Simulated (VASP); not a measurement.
Crystal: LaMg2 (mix).

```
CELL_PARAMETERS angstrom
0.00000 4.40500 4.40500
4.40500 0.00000 4.40500
4.40500 4.40500 0.00000
ATOMIC_POSITIONS crystal
La 0.75000 0.75000 0.75000
La 0.50000 0.50000 0.50000
Mg 0.12500 0.12500 0.12500
Mg 0.62500 0.12500 0.12500
Mg 0.12500 0.12500 0.62500
Mg 0.12500 0.62500 0.12500
```

- Program: VASP 6.6.1
- Task: relaxation of cell and atoms
- Functional: PBEsol
- Potentials or basis: VASP PAW PBE potentials, release 64 (La, Mg)
- Cutoff: 600 eV
- k mesh: 8 × 8 × 8
- Occupations: gaussian, width 0.1 eV
- Spin: no spin polarisation

At the start: pressure -1.5 GPa; volume 28.49 Å³/atom.

Task: How do energy, volume and symmetry change on relaxing?

Result: Over 4 steps the energy falls by 6.1 meV/atom and the volume is 27.26 Å³/atom (-4.3 %); space group Fd-3m (No. 227, to 0.05 Å).

Step by step:
| step | energy change (eV) | largest force (eV/Å) | pressure (GPa) | volume (Å³) |
| --- | --- | --- | --- | --- |
| 1 | 0.0000 | 0.0000 | -1.55 | 170.95 |
| 2 | -0.0363 | 0.0000 | -0.17 | 164.23 |
| 3 | -0.0365 | 0.0000 | 0.03 | 163.43 |
| 4 | -0.0365 | 0.0000 | 0.00 | 163.57 |

Final structure:
```
CELL_PARAMETERS angstrom
0.00000 4.34072 4.34072
4.34072 0.00000 4.34072
4.34072 4.34072 0.00000
ATOMIC_POSITIONS crystal
La 0.75000 0.75000 0.75000
La 0.50000 0.50000 0.50000
Mg 0.12500 0.12500 0.12500
Mg 0.62500 0.12500 0.12500
Mg 0.12500 0.12500 0.62500
Mg 0.12500 0.62500 0.12500
```

Caveat: the PAW data sets were made with another functional, which shifts forces and pressure a little.

The PBEsol cell relaxation behind this (6 atoms in its input) needed 12 min on one MPI rank of Intel Xeon 6975P-C (Granite Rapids). The command was `mpirun -np 1 vasp_std > vasp.out`. The host was shared, so the time is rough.
